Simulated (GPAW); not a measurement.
Runs of GPAW 26.7.0 on CaF2. Symmetry: P4/mmm, No. 123, tetragonal system. Conventional cell: a = 3.750 Å, b = 3.750 Å, c = 3.023 Å, α = 90.00°, β = 90.00°, γ = 90.00°. Ca (site symmetry 4/mmm) has 8 F at 2.41 Å as nearest neighbours. Around F (site symmetry mmm) lie 4 Ca at 2.41 Å and 4 F at 2.65 Å. The cell comes from a database or a generator and needn't be the stable form of this composition.

```tsv
task	level	potentials or basis	k mesh	smearing	band path	band points	gap on the mesh (eV)	pressure (GPa)
band structure	PBEsol	PAW data sets generated in the run's folder for this functional, pw	6 × 6 × 7	fermi-dirac 0.05 eV	GXMGZRAZ,XR,MA	100	(a)	-5.0
band structure	r2SCAN	GPAW PAW data sets (gpaw-data 1.2.1), pw	6 × 6 × 7	fermi-dirac 0.05 eV	GXMGZRAZ,XR,MA	100	5.82	(b)
band structure	LDA	the program's PAW data sets (release 1.2.1) made for this functional, pw	6 × 6 × 7	fermi-dirac 0.05 eV	GXMGZRAZ,XR,MA	100	4.91	-9.2
single point	LDA	the program's PAW data sets (release 1.2.1) made for this functional, pw	7 × 7 × 9	gaussian 0.1 eV	-	-	4.97	-9.2
```

Alike in all rows: no spin polarisation; cell as given; cutoff (eV) 800.

Question: Fill in the values left out.

Answer: (a) 5.06; (b) -4.6.

Caveats: the PAW data sets were made with another functional, which shifts forces and pressure a little (some runs); an odd mesh through Γ misses points on the zone boundary, where band edges often lie (some runs).

Not every run made on this cell is shown here.

Wall-clock times with 3 atoms in the input: LDA single point, 28 s; PBEsol band structure, 2.3 min; LDA band structure, 2.9 min; r2SCAN band structure, 6.5 min. They ran on one thread of Arm Neoverse V1 or Intel Xeon at 2.5 GHz (Skylake/Cascade Lake). The times give a sense of scale, and aren't a controlled comparison. The hosts were shared with other jobs, which can slow a run.
